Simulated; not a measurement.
# Two states of FeAgO$_{2}$

```
CELL_PARAMETERS angstrom
6.17385 0.00000 0.00000
-1.54346 2.67335 0.00000
0.00000 0.00000 12.59047
ATOMIC_POSITIONS crystal
Fe 0.00000 0.00000 0.00000
Fe 0.50000 0.00000 0.00000
Fe 0.00000 0.00000 0.50000
Fe 0.50000 0.00000 0.50000
O 0.16665 0.66670 0.08330
O 0.66665 0.66670 0.08330
O 0.33330 0.33330 0.58330
O 0.83330 0.33330 0.58330
O 0.16665 0.66670 0.41670
O 0.66665 0.66670 0.41670
O 0.33335 0.33340 0.91670
O 0.83335 0.33340 0.91670
Ag 0.16665 0.66670 0.25000
Ag 0.66665 0.66670 0.25000
Ag 0.33330 0.33330 0.75000
Ag 0.83330 0.33330 0.75000
```

Single point with PBE, with U_eff = 3.78 eV on Fe d (all-electron-ortho-atomic projectors). Cutoff 420 eV, PAW datasets, 4×8×2 Γ-centred k mesh, gaussian filling (width 0.0123 eV).

State A: Fe1 up, Fe2 down, Fe3 down, Fe4 up (collinear spin). State B: Fe1 up, Fe2 down, Fe3 up, Fe4 down (collinear spin).

**Question.** Which state is lower, and how do they differ?

**Answer.** They are level within 1 meV an atom.

```json
{"state": "A", "free energy (meV/atom)": "0.0", "largest moment in a small sphere (μB)": "3.93", "net moment (μB/cell)": "0.00", "gap on mesh (eV)": "1.06", "pressure (GPa)": "-1.1", "largest force (eV/Å)": "0.29"}
{"state": "B", "free energy (meV/atom)": "0.9", "largest moment in a small sphere (μB)": "3.93", "net moment (μB/cell)": "0.00", "gap on mesh (eV)": "1.16", "pressure (GPa)": "-1.1", "largest force (eV/Å)": "0.30"}
```

Origin: a database entry at a rescaled volume. Caveats: gaps of Fe, Co and Ni magnets come out low on these datasets.

Of two timed runs behind this (inputs of 16 atoms), the shorter took 3.4 min of wall time and the longer 4.1 min, on 2 threads of Arm Neoverse V1. Launch command: `dft run input.yaml --threads 2 --pin off --max-ram 5120MiB --backend cpu --events-out ev --progress --plain --runs-dir out`. The hosts were shared with other jobs. The program was a development build.
